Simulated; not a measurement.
A run of the program is set up as follows.

Contents of input.yaml:

```yaml
crystal:
  lattice:
    - [-2.254859, 2.254859, 6.859903]
    - [2.254859, -2.254859, 6.859903]
    - [2.254859, 2.254859, -6.859903]
  atoms:
    - { symbol: Cu, position: [0.0, 0.0, 0.0] }
    - { symbol: Cl, position: [0.0, 0.5, 0.5] }
    - { symbol: Cl, position: [0.5, 0.0, 0.5] }
hamiltonian:
  xc: pbe
  pseudopotentials: { kind: paw }
kpoints:
  mp_grid: { grid: [8, 8, 8] }
scf:
  occupations: { method: fermi_dirac, width: 0.05 }
output:
  forces: true
  stress: true
  eigenvalues: true
relax:
  f_tol: 0.01
  max_steps: 40
  cell: { stress_tol: 0.05 }
```

Potentials or basis: built-in PAW.

Command:

```bash
$ dft run input.yaml --threads 2 --pin off --max-ram 5632MiB --backend cpu --events-out ev --progress --plain --runs-dir out
```

(1) What does it give for the space group after relaxing (to 0.05 Å)?

(2) Predict the relaxed cell.

(3) What does it give for the band gap on the k mesh?

Answers

(1) I4/mmm (No. 139).

(2) a = 7.564 Å, b = 7.564 Å, c = 7.564 Å, α = 145.16°, β = 145.16°, γ = 50.10°.

(3) none (metal or under the smearing width).

Caveat: an odd number of electrons without spin polarisation forces a metal; a magnetic or distorted state may lie lower; the run has no spin polarisation; semilocal functionals often make such compounds metallic where correlation or magnetic order opens a gap, which also shifts bond lengths.

Timing: the PBE cell relaxation behind this (3 atoms in its input) took 20 s of wall time on 2 threads of Intel Xeon Platinum 8259CL (Skylake/Cascade Lake), with a peak memory of 0.56 GiB. The host was shared, and the program was a development build.
